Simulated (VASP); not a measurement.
# Relaxed cell and band gap by functional: compounds in the rock-salt structure

VASP 6.6.1; each system has one starting cell and one k mesh. ENCUT: 600 eV.

LDA, LDA (Hedin-Lundqvist), LDA (PW92), LDA (VWN5), LDA (Wigner) run on LDA potentials, the others on PBE ones.

Volume (Å³/atom):

| Functional | HfN | MgO | PbS | PbSe | SnTe | PbTe |
|---|---|---|---|---|---|---|
| LDA | 11.11 | 8.89 | 24.99 | 27.59 | 30.34 | 32.56 |
| PBEsol | 11.32 | 9.31 | 25.70 | 28.40 | 31.06 | 33.45 |
| AM05 | 11.28 | 9.36 | 25.96 | 28.70 | 31.22 | 33.79 |
| BLYP | 12.07 | 9.71 | 28.94 | 32.22 | 35.99 | 38.35 |
| LDA (Hedin-Lundqvist) | 11.13 | 8.90 | 25.02 | 27.61 | 30.37 | 32.58 |
| LDA (PW92) | ? | 8.88 | 24.99 | 27.59 | 30.34 | 32.56 |
| LDA (VWN5) | 11.06 | 8.87 | 24.91 | 27.49 | 30.24 | 32.42 |
| LDA (Wigner) | 11.41 | 9.16 | 25.80 | 28.49 | 31.37 | 33.62 |
| PBE exchange only | 12.84 | 10.46 | 32.27 | 36.14 | 40.89 | 43.35 |
| PW91 | 11.69 | 9.53 | 27.06 | 29.99 | 33.01 | 35.40 |
| RPBE | 11.86 | 9.85 | 28.11 | 31.19 | 34.12 | 36.82 |

What does LDA (PW92) give for HfN?

Answer: 11.10.

Limits: Spin-orbit coupling is left out, which matters most with heavy elements.

## Input for HfN under LDA (PW92)

INCAR.step1:
```
SYSTEM = HfN
PREC = Accurate ; ENCUT = 600
EDIFF = 1E-7 ; ISMEAR = 0
SIGMA = 0.02 ; LREAL = .FALSE.
LASPH = .TRUE. ; GGA_COMPAT = .FALSE.
ALGO = Normal ; NELM = 150
ISIF = 3 ; LWAVE = .FALSE.
LCHARG = .FALSE. ; GGA = PW92
IBRION = 2 ; EDIFFG = -0.005
NSW = 60
```

INCAR.step2, as INCAR.step1 but for:
```
- NSW = 60
+ NSW = 40
```

INCAR.step3, as INCAR.step2 but for:
```
- ISIF = 3
- IBRION = 2
- EDIFFG = -0.005
- NSW = 40
+ ISIF = 2
+ NBANDS = 14
```

KPOINTS:
```
k-points
0
Gamma
  8 8 8
```

KPOINTS_OPT:
```
path GXWKGLUWLK,UX
8
line-mode
reciprocal
 0.0000000000  0.0000000000  0.0000000000  G
 0.5000000000  0.0000000000  0.5000000000  X

 0.5000000000  0.0000000000  0.5000000000  X
 0.5000000000  0.2500000000  0.7500000000  W

 0.5000000000  0.2500000000  0.7500000000  W
 0.3750000000  0.3750000000  0.7500000000  K

 0.3750000000  0.3750000000  0.7500000000  K
[... 10 lines left out ...]

 0.5000000000  0.2500000000  0.7500000000  W
 0.5000000000  0.5000000000  0.5000000000  L

 0.5000000000  0.5000000000  0.5000000000  L
 0.3750000000  0.3750000000  0.7500000000  K

 0.6250000000  0.2500000000  0.6250000000  U
 0.5000000000  0.0000000000  0.5000000000  X
```

POSCAR.step1:
```
HfN
1.0
    0.0000000000      2.2560000000      2.2560000000
    2.2560000000      0.0000000000      2.2560000000
    2.2560000000      2.2560000000      0.0000000000
Hf N
1 1
Direct
    0.0000000000      0.0000000000      0.0000000000
    0.5000000000      0.5000000000      0.5000000000
```

Commands (each step's output is kept before the next begins):
```
cat potpaw_LDA.64/Hf_pv/POTCAR potpaw_LDA.64/N/POTCAR > POTCAR
cp INCAR.step1 INCAR
cp POSCAR.step1 POSCAR
mpirun -np 1 vasp_std > vasp.out
cp CONTCAR POSCAR
rm WAVECAR CHG
cp INCAR.step2 INCAR
mpirun -np 1 vasp_std > vasp.out
cp CONTCAR POSCAR
rm WAVECAR CHG
cp INCAR.step3 INCAR
mpirun -np 1 vasp_std > vasp.out
```

Timing: 66 timed runs behind this (inputs of 2 atoms) took 28 s to 7.7 min of wall time each (median 1.8 min), on one MPI rank of various AMD EPYC and Intel Xeon processors. The hosts were shared with other jobs.
